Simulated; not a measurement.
# YRh: vacancy hop by nudged elastic band

Input:

```yaml
crystal:
  lattice:
    - [6.84643, 0.0, 0.0]
    - [0.0, 6.84643, 0.0]
    - [0.0, 0.0, 6.84643]
  atoms:
    - { symbol: "Y", position: [0.25255475, 0.24924066, 0.24397028] }
    - { symbol: Rh, position: [0.00017548, 0.00548588, 0.00143036] }
    - { symbol: "Y", position: [0.24411833, 0.24929939, 0.74454468] }
    - { symbol: Rh, position: [0.00182097, 0.00292255, 0.5003378] }
    - { symbol: "Y", position: [0.25755745, 0.74632361, 0.24803689] }
    - { symbol: Rh, position: [0.00469731, 0.49867089, -0.00213001] }
    - { symbol: "Y", position: [0.25249394, 0.74986764, 0.74840216] }
    - { symbol: Rh, position: [5.083e-05, 0.50142782, 0.50159621] }
    - { symbol: "Y", position: [0.75091006, 0.2529269, 0.25300601] }
    - { symbol: Rh, position: [0.50034277, -0.00132816, -0.00152426] }
    - { symbol: "Y", position: [0.75613327, 0.25270803, 0.75198295] }
    - { symbol: Rh, position: [0.50059543, 0.00398922, 0.49780115] }
    - { symbol: "Y", position: [0.75552759, 0.74878816, 0.25130331] }
    - { symbol: Rh, position: [0.50178069, 0.50122885, -0.0001233] }
    - { symbol: Rh, position: [0.49911643, 0.50294811, 0.49752596] }
kpoints:
  mp_grid: { grid: [2, 2, 2] }
magnetization:
  spin_polarized: false
scf:
  occupations: { method: fermi_dirac, width: 0.1 }
hamiltonian:
  pseudopotentials: { kind: paw }
  xc: pbe
basis:
  ecutwfc: 420
neb:
  images: 5
  relax_end_points: true
  climbing: true
  f_tol: 0.1
  max_iterations: 40
  order_check: false
  final_atoms:
    - { symbol: "Y", position: [0.25255475, 0.24924066, 0.24397028] }
    - { symbol: Rh, position: [0.00017548, 0.00548588, 0.00143036] }
    - { symbol: "Y", position: [0.24411833, 0.24929939, 0.74454468] }
    - { symbol: Rh, position: [0.00182097, 0.00292255, 0.5003378] }
    - { symbol: "Y", position: [0.25755745, 0.74632361, 0.24803689] }
    - { symbol: Rh, position: [0.00469731, 0.49867089, -0.00213001] }
    - { symbol: "Y", position: [0.74916597, 0.74605747, 0.75143651] }
    - { symbol: Rh, position: [5.083e-05, 0.50142782, 0.50159621] }
    - { symbol: "Y", position: [0.75091006, 0.2529269, 0.25300601] }
    - { symbol: Rh, position: [0.50034277, -0.00132816, -0.00152426] }
    - { symbol: "Y", position: [0.75613327, 0.25270803, 0.75198295] }
    - { symbol: Rh, position: [0.50059543, 0.00398922, 0.49780115] }
    - { symbol: "Y", position: [0.75552759, 0.74878816, 0.25130331] }
    - { symbol: Rh, position: [0.50178069, 0.50122885, -0.0001233] }
    - { symbol: Rh, position: [0.49911643, 0.50294811, 0.49752596] }
```

The command:

```bash
dft run input.yaml --threads 4 --pin off --max-ram 8192MiB --backend cpu --events-out ev --progress --plain --runs-dir out
```

Origin of the cell: a database entry, scaled a little.

The cell is 2×2×2 cells of YRh with one Y taken out; atom 7 (Y) hops into the empty site, 3.40 Å away before the end points are relaxed. All atoms were shaken by about 0.02 Å first.

Output (shortened):

```
SCF iter   1: F=—  HF=-78171.571698 eV  Δρ=5.19e-3  dr2=2.38e-1  defer=4
SCF iter   2: F=—  HF=-78171.541527 eV  Δρ=3.75e-3  dr2=4.68e-2
SCF iter   3: F=—  HF=-78171.538338 eV  Δρ=2.15e-3  dr2=2.26e-2
[… 3 lines left out …]
SCF iter   7: F=—  HF=-78171.535546 eV  Δρ=1.94e-5  dr2=1.62e-6
SCF iter   8: F=—  HF=-78171.535547 eV  Δρ=1.08e-5  dr2=4.31e-7
SCF iter   9: F=-78171.535547 eV  HF=-78171.535547 eV  Δρ=2.22e-6  dr2=1.94e-8
NEB iter   1: max|band force component| = 1.485e0 eV/Å  barrier→ = 1.4338 eV  barrier← = 1.4337 eV  Δτ_max = 0.2000 Å  (66 SCF iters)
NEB iter   2: max|band force component| = 1.070e0 eV/Å  barrier→ = 0.5041 eV  barrier← = 0.5040 eV  Δτ_max = 0.0814 Å  (50 SCF iters)
NEB iter   3: max|band force component| = 4.274e-1 eV/Å  barrier→ = 0.3633 eV  barrier← = 0.3633 eV  CI = image 3  Δτ_max = 0.0422 Å  (47 SCF iters)
NEB iter   4: max|band force component| = 1.084e-1 eV/Å  barrier→ = 0.2986 eV  barrier← = 0.2985 eV  CI = image 3  Δτ_max = 0.1240 Å  (40 SCF iters)
NEB iter   5: max|band force component| = 1.017e-1 eV/Å  barrier→ = 0.2673 eV  barrier← = 0.2673 eV  CI = image 3  Δτ_max = 0.0299 Å  (42 SCF iters)
NEB iter   6: max|band force component| = 2.609e-2 eV/Å  barrier→ = 0.2637 eV  barrier← = 0.2636 eV  CI = image 3  Δτ_max = 0.0000 Å  (31 SCF iters)
--- NEB band (7 images, 6 band iterations, 276 SCF iterations, 43 more in tests of the images' electronic states and relaxations of end points) ---
  forward barrier  = 0.263652 eV
  backward barrier = 0.263594 eV
  lagrangian_above_aufbau_ev (what the smearing adds, to first order; not taken off the barriers): saddle image -0.330207 eV, end points -0.344301 and -0.344233 eV
  climbing image's point = of an order that was not read
  energies are F+E_penalty+E_count in eV, relative to image 0
  image     s (Å)  Δ vs image 0  max|band force component| (eV/Å)
      0    0.0000      0.000000                                 —
      1    0.6462      0.035036                          2.386e-2
      2    1.2921      0.137182                          1.574e-2
  *   3    1.9382      0.263652                          2.609e-2
      4    2.5787      0.139135                          1.971e-2
      5    3.2190      0.036051                          2.356e-2
      6    3.8596      0.000059                                 —
```

The converged band:

```
image  path over all atoms (Å)  ΔF (eV)   Y x     y  z (Å)
    0                     0.00    0.000  1.72  5.14   5.13
    1                     0.65    0.035  2.20  5.14   5.13
    2                     1.29    0.137  2.79  5.14   5.13
    3                     1.94    0.264  3.43  5.14   5.13
    4                     2.58    0.139  4.08  5.14   5.13
    5                     3.22    0.036  4.66  5.14   5.13
    6                     3.86    0.000  5.14  5.14   5.13
```

Relaxed start, forces in eV/Å:

```xyz
15
Lattice="6.846 0.000 0.000 0.000 6.846 0.000 0.000 0.000 6.846" Properties=species:S:1:pos:R:3:forces:R:3 pbc="T T T" image=0
Y     1.724    1.716    1.701    0.001    0.002    0.007
Rh    0.029    0.026    0.012    0.007    0.001    0.002
Y     1.724    1.717    5.123    0.009    0.000    0.008
Rh    0.030    0.025    3.399    0.000    0.001   -0.004
Y     1.727    5.140    1.707   -0.006    0.006    0.000
Rh    0.033    3.409    0.012    0.000    0.001    0.007
Y     1.720    5.141    5.130    0.000    0.001   -0.001
Rh    0.031    3.412    3.398    0.003   -0.002   -0.005
Y     5.146    1.719    1.709    0.001   -0.004   -0.005
Rh    3.418    0.024    0.010   -0.001    0.004    0.003
Y     5.149    1.723    5.132   -0.007   -0.002   -0.005
Rh    3.420    0.023    3.402   -0.003    0.002   -0.004
Y     5.151    5.142    1.704   -0.003    0.001   -0.003
Rh    3.416    3.412    0.012   -0.001   -0.004    0.001
Rh    3.417    3.414    3.398    0.000   -0.006    0.001
```

Highest image (3), forces in eV/Å:

```xyz
15
Lattice="6.846 0.000 0.000 0.000 6.846 0.000 0.000 0.000 6.846" Properties=species:S:1:pos:R:3:forces:R:3 pbc="T T T" image=3
Y     1.569    1.717    1.706    0.026    0.000    0.000
Rh    0.012   -0.160   -0.171    0.000   -0.004   -0.004
Y     1.722    1.717    5.129    0.009    0.000    0.000
Rh    0.012   -0.160    3.583    0.000   -0.004    0.004
Y     1.722    5.141    1.706    0.010    0.000    0.000
Rh    0.012    3.595   -0.171    0.000    0.004   -0.004
Y     3.435    5.141    5.129    0.000    0.000    0.000
Rh    0.012    3.594    3.583    0.000    0.004    0.004
Y     5.301    1.718    1.706   -0.026    0.000    0.000
Rh    3.436    0.217    0.206    0.000   -0.003   -0.003
Y     5.149    1.717    5.129   -0.010    0.000    0.000
Rh    3.435    0.217    3.206    0.000   -0.002    0.003
Y     5.149    5.141    1.706   -0.010    0.000    0.000
Rh    3.435    3.218    0.206    0.000    0.003   -0.003
Rh    3.435    3.218    3.206    0.000    0.002    0.002
```

Relaxed end, forces in eV/Å:

```xyz
15
Lattice="6.846 0.000 0.000 0.000 6.846 0.000 0.000 0.000 6.846" Properties=species:S:1:pos:R:3:forces:R:3 pbc="T T T" image=6
Y     1.721    1.714    1.702    0.001    0.003    0.008
Rh   -0.007    0.020    0.009   -0.001    0.005    0.008
Y     1.723    1.717    5.126    0.005    0.000    0.004
Rh   -0.006    0.023    3.403   -0.006    0.001   -0.004
Y     1.727    5.138    1.710   -0.003    0.004    0.001
Rh   -0.005    3.412    0.010   -0.004    0.000    0.005
Y     5.138    5.140    5.128    0.002   -0.001    0.002
Rh   -0.008    3.410    3.403    0.000   -0.001   -0.006
Y     5.146    1.718    1.710    0.002    0.000   -0.005
Rh    3.454    0.023    0.017   -0.006    0.002   -0.005
Y     5.145    1.717    5.135    0.006    0.000   -0.007
Rh    3.453    0.025    3.400    0.001    0.003   -0.008
Y     5.151    5.141    1.706   -0.005   -0.003   -0.003
Rh    3.452    3.412    0.015    0.002   -0.010    0.004
Rh    3.451    3.408    3.396    0.008   -0.004    0.004
```

Barrier of this path: 0.26 eV forwards, 0.26 eV backwards, after 6 band iterations.

Caveats: no moments, though an odd count or open d shells may carry them; the k mesh is coarse if the cell is a metal; a small cell with a neutral vacancy and no spin, whose shape can make like sites unlike; the cell is held at a rescaled volume, and strain moves barriers; the hop was drawn among near neighbours and need not be the easiest path; few images and a loose tolerance, and neither the top nor the ends were tested for their order.

Time: 4.7 min on 4 threads of Arm Neoverse V1, with other jobs on the host, peak memory 2.2 GiB, from the program's own first density.
